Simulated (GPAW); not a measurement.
LiCl:

```
Cl Li
1.0
     0.00000    2.56477    2.56477
     2.56477    0.00000    2.56477
     2.56477    2.56477    0.00000
Cl Li
1 1
Direct
  0.50000 0.50000 0.50000
  0.00000 0.00000 0.00000
```

```yaml
Program: GPAW 26.7.0
Task: relaxation of cell and atoms
Functional: PBEsol
Potentials_or_basis: PAW data sets generated in the run's folder for this functional
Cutoff: 800 eV
Basis: pw
k_mesh: 9 × 9 × 9
Occupations: fermi-dirac, width 0.05 eV
Spin: no spin polarisation
```

At the start: pressure -1.2 GPa; volume 16.87 Å³/atom.

Problem. How do energy, volume and symmetry change on relaxing?

Solution. Over 3 steps the energy falls by 2.1 meV/atom and the volume is 16.25 Å³/atom (-3.7 %); space group Fm-3m (No. 225, to 0.05 Å).

The path:
| step | energy change (eV) | largest force (eV/Å) | pressure (GPa) | volume (Å³) |
| --- | --- | --- | --- | --- |
| 1 | 0.0000 | 0.0000 | -1.17 | 33.74 |
| 2 | -0.0006 | 0.0000 | -1.09 | 33.65 |
| 3 | -0.0043 | 0.0000 | 0.05 | 32.50 |

Final structure:
```
Cl Li
1.0
     0.00000    2.53287    2.53287
     2.53287    0.00000    2.53287
     2.53287    2.53287    0.00000
Cl Li
1 1
Direct
  0.50000 0.50000 0.50000
  0.00000 0.00000 0.00000
```

Caveat: the real-space grid changes only in steps as the cell moves.

The PBEsol cell relaxation behind this (2 atoms in its input) took 18 s on one thread of Intel Xeon 6975P-C (Granite Rapids). The host was shared with other jobs, which can slow a run.
